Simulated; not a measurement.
# GdSF (P1): convergence with smearing width

Aim: find how far smearing width must go before the results for GdSF settle, at PBEsol. This setting moves, with any that are tied to it; all else stays.

Program: an electronic-structure code. These are calculated values, not measurements. Logs are shortened: lines on timing, memory, paths and dates and some standing lists are left out, and cuts for length are marked.

### Step 1. The cell of the first run

The typed cell holds 6 atoms: a = 3.830 Å, b = 3.830 Å, c = 6.853 Å, α = 90.00°, β = 90.00°, γ = 90.00°.

The cell isn't the ideal one: atoms moved at random, drawn with an rms of 0.05 Å.

### Step 2. With smearing width 0.3 eV

input.yaml reads:

```yaml
crystal:
  lattice:
    - [3.8297, 0.0, 0.0]
    - [0.0, 3.8297, 0.0]
    - [0.0, 0.0, 6.8529]
  atoms:
    - { symbol: Gd, position: [-0.008903, 0.493372, 0.777366], spin: 7.0 }
    - { symbol: Gd, position: [0.497934, -0.000683, 0.220031], spin: 7.0 }
    - { symbol: S, position: [-0.000702, 0.501021, 0.355506] }
    - { symbol: S, position: [0.501718, 0.004019, 0.64321] }
    - { symbol: F, position: [0.493266, 0.495181, -0.007489] }
    - { symbol: F, position: [0.008948, -0.011834, 0.00218] }
hamiltonian:
  xc: pbesol
  pseudopotentials: { kind: paw }
magnetization:
  spin_polarized: true
kpoints:
  mp_grid: { grid: [5, 5, 3] }
scf:
  occupations: { method: methfessel_paxton, width: 0.3 }
output:
  forces: true
  stress: true
  eigenvalues: true
```

Potentials or basis: built-in PAW.

Command:

```bash
$ dft run input.yaml --threads 2 --pin off --max-ram 5632MiB --backend cpu --events-out ev --progress --plain --runs-dir out
```

Standard output:

```text
Warning: RAYON_NUM_THREADS=2 ignored (pool sized by the plan → 2); use --threads N
Engine: dft, aarch64-unknown-linux-gnu
Pseudopotentials: kind: paw
Pseudopotential: Gd, paw, valence charge 18, recommended cutoff 420 eV (normal), Gd.paw
Pseudopotential: S, paw, valence charge 6, recommended cutoff 420 eV (normal), S.paw
Pseudopotential: F, paw, valence charge 7, recommended cutoff 420 eV (normal), F.paw
Functional definition: PBEsol
  exchange = pbesol_x
  correlation = pbesol_c
Crystal: 6 atoms, lattice volume = 100.509 Å³
Basis set: ecut = 420 eV, 1951 PW (Γ), exchange–correlation on 54×54×96 points (8 copies of the dense FFT grid, shifted against one another)
Bands: 46, of which v1, the nominal top of the filled ones, is band 31 counted from 1 (30 counted from 0)
Symmetry: 1 space group operations
Space group: P1 (ITA 1), of the structure as read, at distance tolerance 4.6e-5 Å
Magnetic group: BNS 1.1 (UNI 1), of the structure as read, at distance tolerance 4.6e-5 Å
k-points: 38 of 75 (time reversal used)
Non-local potential: Gd, projectors of the file, l = 0: 3, l = 1: 2, l = 2: 2, l = 3: 3
Non-local potential: S, projectors of the file, l = 0: 2, l = 1: 2, l = 2: 2
Non-local potential: F, projectors of the file, l = 0: 2, l = 1: 2, l = 2: 1
[... 65 lines left out ...]
  E_kinetic    = 1432.161437
  E_local      = -5703.737990  (includes V_loc(G=0)·N_el)
  E_nonlocal   = 790.834466
  E_hartree    = 2351.489397
  E_xc         = -815.353603
  E_vxc        = -885.833812  (∫ρ·V_xc dr)
  E_paw        = -14250.811026  (= ΣΔE_a)
  E_vpaw       = -354.582526  (= ΣTr[D̂ρ^β])
  E_aug_tail   = 0.004061  (compensation charges beyond the density's cutoff)
  E_ewald      = -5645.391471
  E_core_change = 1.531126  (= ΣΔE_core)
  E_smearing   = 0.003279  (= −TS)
  E_closure    = 0.000000  (closes the sum)
  Σ components = -21839.270325   (vs F -21839.270325, Δ=0.00e0)
--- Forces (eV/Å), atoms counted from 1 ---
  atom   1  Gd     0.17734748     0.10191554    -0.75393854
  atom   2  Gd     0.07248301    -0.02556564     0.73474382
  atom   3  S     -0.01901206    -0.04220323    -0.16135188
  atom   4  S     -0.11031556    -0.15467793     0.02834413
  atom   5  F      0.13336360    -0.01925590     0.24635924
  atom   6  F     -0.25387097     0.13978851    -0.09417072
  max |Σ_I F_I| component: 1.39e-5 eV/Å
--- Stress (GPa, compression-positive) ---
       -3.007752       0.051955      -0.121068
        0.051955      -2.677016      -0.042023
       -0.121068      -0.042023      -1.926336
  P = ⅓ Tr σ = -2.5370 GPa (-25.370 kbar)
--- Band table (eV; the first three rows and the last of 76) ---
  k-point 0 ↑: bands = ["-33.2644", "-33.2164", "-13.7584", "-12.7320", "-10.6183", "-10.6163", "-10.6081", "-10.5402", "-10.5369", "-10.1074", "-0.8771", "-0.0350", "4.3664", "4.4099", "4.7684", "4.8063", "5.9331", "5.9970", "7.2033", "7.2060", "7.2426", "7.2619", "7.2819", "7.2920", "7.2950", "7.3163", "7.3442", "7.3479", "7.3934", "7.4322", "7.4362", "7.4435", "8.1517", "9.5045", "9.5125", "10.7107", "11.1393", "11.1478", "12.2358", "14.0862", "14.4921", "14.6129", "15.1828", "15.2137", "16.2323", "16.4051"]
  k-point 1 ↑: bands = ["-33.2641", "-33.2167", "-13.7561", "-12.7320", "-10.6608", "-10.6136", "-10.6102", "-10.5448", "-10.5415", "-10.0537", "-0.9662", "0.0924", "4.3707", "4.4130", "4.6621", "4.8032", "5.9182", "5.9834", "7.2133", "7.2148", "7.2556", "7.2615", "7.2686", "7.2700", "7.2895", "7.3146", "7.3471", "7.3611", "7.3643", "7.3819", "7.4388", "7.4424", "8.4424", "9.5512", "9.5567", "10.1072", "11.1003", "11.1050", "12.5677", "13.6122", "14.7328", "14.8246", "15.0673", "16.2159", "16.5390", "16.6618"]
  k-point 2 ↑: bands = ["-33.2599", "-33.2129", "-13.6990", "-12.8939", "-10.6656", "-10.6166", "-10.6055", "-10.5561", "-10.5352", "-10.0782", "-0.6756", "0.1113", "4.4458", "4.4910", "4.7503", "4.8370", "5.7509", "5.8860", "7.1930", "7.2109", "7.2408", "7.2532", "7.2738", "7.2860", "7.2918", "7.3046", "7.3113", "7.3244", "7.3658", "7.4186", "7.4244", "7.4388", "8.4792", "8.8275", "9.3920", "10.0915", "10.4999", "10.8252", "13.3771", "14.3854", "14.6426", "15.0841", "15.1338", "15.3117", "15.8234", "16.6585"]
  k-point 37 ↓: bands = ["-30.2103", "-30.1657", "-13.3635", "-13.1513", "-8.5863", "-8.5431", "-8.4788", "-8.4544", "-8.2256", "-8.0971", "-0.0520", "0.2228", "4.3785", "4.8015", "5.0980", "5.1816", "5.6042", "6.0385", "8.0198", "8.0834", "9.2738", "9.7319", "9.8818", "10.0912", "12.3822", "12.4140", "12.4454", "12.4491", "12.4756", "12.5078", "12.5128", "12.5229", "12.5400", "12.5517", "12.5688", "12.5888", "12.6097", "12.6274", "15.5981", "15.8749", "16.1003", "16.2847", "16.7921", "17.0069", "17.2119", "17.4336"]
```

Wall time 64 s (2 threads of Arm Neoverse V1, shared host); peak memory 0.62 GiB.

Results:

- Free energy: -21839.2703 eV
- Pressure: -2.5 GPa
- Largest force: 0.781 eV/Å
- Band gap on the k mesh: 0.99 eV, direct
- Net moment: 14.00 μB per cell
- Absolute moment: 14.04 μB per cell
- Site moments: Gd +6.83; S +0.00; F +0.01, +0.00 μB

### Step 3. With smearing width 0.2 eV

input.yaml, as its differences from that of step 2:

```diff
@@ -20,3 +20,3 @@
 scf:
-  occupations: { method: methfessel_paxton, width: 0.3 }
+  occupations: { method: methfessel_paxton, width: 0.2 }
 output:
```

Potentials or basis: built-in PAW.

Command:

```bash
$ dft run input.yaml --threads 2 --pin off --max-ram 5632MiB --backend cpu --events-out ev --progress --plain --runs-dir out
```

It took 62 s on 2 threads of Arm Neoverse V1, shared host; peak memory 0.62 GiB.

Results:

```
Free energy            : -21839.2707 eV
Pressure               : -2.5 GPa
Largest force          : 0.780 eV/Å
Band gap on the k mesh : 1.00 eV, direct
Net moment             : 14.00 μB per cell
Absolute moment        : 14.03 μB per cell
Site moments           : Gd +6.83, +6.82; S -0.00; F +0.01, +0.00 μB
```

### Step 4. With smearing width 0.15 eV

input.yaml, as its differences from that of step 3:

```diff
@@ -20,3 +20,3 @@
 scf:
-  occupations: { method: methfessel_paxton, width: 0.2 }
+  occupations: { method: methfessel_paxton, width: 0.15 }
 output:
```

Command:

```bash
$ dft run input.yaml --threads 2 --pin off --max-ram 5632MiB --backend cpu --events-out ev --progress --plain --runs-dir out
```

Wall time 57 s (2 threads of Arm Neoverse V1, shared host); peak memory 0.62 GiB.

What came out:

- Free energy: -21839.2707 eV
- Pressure: -2.5 GPa
- Largest force: 0.780 eV/Å
- Band gap on the k mesh: 1.00 eV, direct
- Net moment: 14.00 μB per cell
- Absolute moment: 14.03 μB per cell
- Site moments: Gd +6.83, +6.82; S -0.00; F +0.01, +0.00 μB

### Step 5. With smearing width 0.1 eV

input.yaml, as its differences from that of step 4:

```diff
@@ -20,3 +20,3 @@
 scf:
-  occupations: { method: methfessel_paxton, width: 0.15 }
+  occupations: { method: methfessel_paxton, width: 0.1 }
 output:
```

Command:

```bash
$ dft run input.yaml --threads 2 --pin off --max-ram 5632MiB --backend cpu --events-out ev --progress --plain --runs-dir out
```

Wall time 68 s (2 threads of Arm Neoverse V1, shared host); peak memory 0.62 GiB.

What came out:

| Quantity | Value |
| --- | --- |
| Free energy | -21839.2707 eV |
| Pressure | -2.5 GPa |
| Largest force | 0.780 eV/Å |
| Band gap on the k mesh | 1.00 eV, direct |
| Net moment | 14.00 μB per cell |
| Absolute moment | 14.03 μB per cell |
| Site moments | Gd +6.83, +6.82; S -0.00; F +0.01, +0.00 μB |

### Step 6. With smearing width 0.05 eV

input.yaml, as its differences from that of step 5:

```diff
@@ -20,3 +20,3 @@
 scf:
-  occupations: { method: methfessel_paxton, width: 0.1 }
+  occupations: { method: methfessel_paxton, width: 0.05 }
 output:
```

Potentials or basis: built-in PAW.

Command:

```bash
$ dft run input.yaml --threads 2 --pin off --max-ram 5632MiB --backend cpu --events-out ev --progress --plain --runs-dir out
```

Wall time 68 s (2 threads of Arm Neoverse V1, shared host); peak memory 0.62 GiB.

Results (log left out):

| Item | Value |
| --- | --- |
| Free energy | -21839.2707 eV |
| Pressure | -2.5 GPa |
| Largest force | 0.780 eV/Å |
| Band gap on the k mesh | 1.00 eV, direct |
| Net moment | 14.00 μB per cell |
| Absolute moment | 14.03 μB per cell |
| Site moments | Gd +6.83, +6.82; S -0.00; F +0.01, +0.00 μB |

### Step 7. With smearing width 0.025 eV

input.yaml, as its differences from that of step 6:

```diff
@@ -20,3 +20,3 @@
 scf:
-  occupations: { method: methfessel_paxton, width: 0.05 }
+  occupations: { method: methfessel_paxton, width: 0.025 }
 output:
```

Command:

```bash
$ dft run input.yaml --threads 2 --pin off --max-ram 5632MiB --backend cpu --events-out ev --progress --plain --runs-dir out
```

Run time: 68 s. Hardware: 2 threads of Arm Neoverse V1, shared host; peak memory 0.62 GiB.

The run converged. Its results:

```yaml
Free_energy: -21839.2707 eV
Pressure: -2.5 GPa
Largest_force: 0.780 eV/Å
Band_gap_on_the_k_mesh: 1.00 eV, direct
Net_moment: 14.00 μB per cell
Absolute_moment: 14.03 μB per cell
Site_moments: Gd +6.83, +6.82; S -0.00; F +0.01, +0.00 μB
```

### Step 8. With smearing width 0.01 eV

input.yaml, as its differences from that of step 7:

```diff
@@ -20,3 +20,3 @@
 scf:
-  occupations: { method: methfessel_paxton, width: 0.025 }
+  occupations: { method: methfessel_paxton, width: 0.01 }
 output:
```

Command:

```bash
$ dft run input.yaml --threads 2 --pin off --max-ram 5632MiB --backend cpu --events-out ev --progress --plain --runs-dir out
```

Wall time 67 s (2 threads of Arm Neoverse V1, shared host); peak memory 0.62 GiB.

Results (log left out):

```yaml
Free_energy: -21839.2707 eV
Pressure: -2.5 GPa
Largest_force: 0.780 eV/Å
Band_gap_on_the_k_mesh: 1.00 eV, direct
Net_moment: 14.00 μB per cell
Absolute_moment: 14.03 μB per cell
Site_moments: Gd +6.83, +6.82; S -0.00; F +0.01, +0.00 μB
```

### Step 9. With smearing width 0.005 eV

input.yaml, as its differences from that of step 8:

```diff
@@ -20,3 +20,3 @@
 scf:
-  occupations: { method: methfessel_paxton, width: 0.01 }
+  occupations: { method: methfessel_paxton, width: 0.005 }
 output:
```

Potentials or basis: built-in PAW.

Command:

```bash
$ dft run input.yaml --threads 2 --pin off --max-ram 5632MiB --backend cpu --events-out ev --progress --plain --runs-dir out
```

Run time: 68 s. Hardware: 2 threads of Arm Neoverse V1, shared host; peak memory 0.62 GiB.

Results (log left out):

```yaml
Free_energy: -21839.2707 eV
Pressure: -2.5 GPa
Largest_force: 0.780 eV/Å
Band_gap_on_the_k_mesh: 1.00 eV, direct
Net_moment: 14.00 μB per cell
Absolute_moment: 14.03 μB per cell
Site_moments: Gd +6.83, +6.82; S -0.00; F +0.01, +0.00 μB
```

### Step 10. Result

```
smearing width  energy less the tightest run, at zero smearing (meV/atom)  SCF cycles  CPU time (s)  peak memory (GiB)
        0.3 eV                                                      -0.07          26           120               0.62
        0.2 eV                                                       0.00          23           120               0.62
       0.15 eV                                                       0.00          22           110               0.62
        0.1 eV                                                       0.00          24           130               0.62
       0.05 eV                                                       0.00          24           130               0.62
      0.025 eV                                                       0.00          24           130               0.62
       0.01 eV                                                       0.00          24           130               0.62
      0.005 eV                                                       0.00          24           130               0.62
```

Against the tightest run, the energy stays within 1 meV/atom from 0.3 eV on. The tightest run that finished is the yardstick and may itself not be fully converged.

Caveats: odd divisions of the mesh miss points on the zone boundary, where band edges often lie, so the gap on the mesh can be too wide; spin-orbit coupling is left out, which moves the levels of the heavy elements; without U or exact exchange the f levels are misplaced, which can shift volumes; the PAW data sets come from PBE, with cores solved anew for the run's functional, which leaves a small shift of forces and pressure.
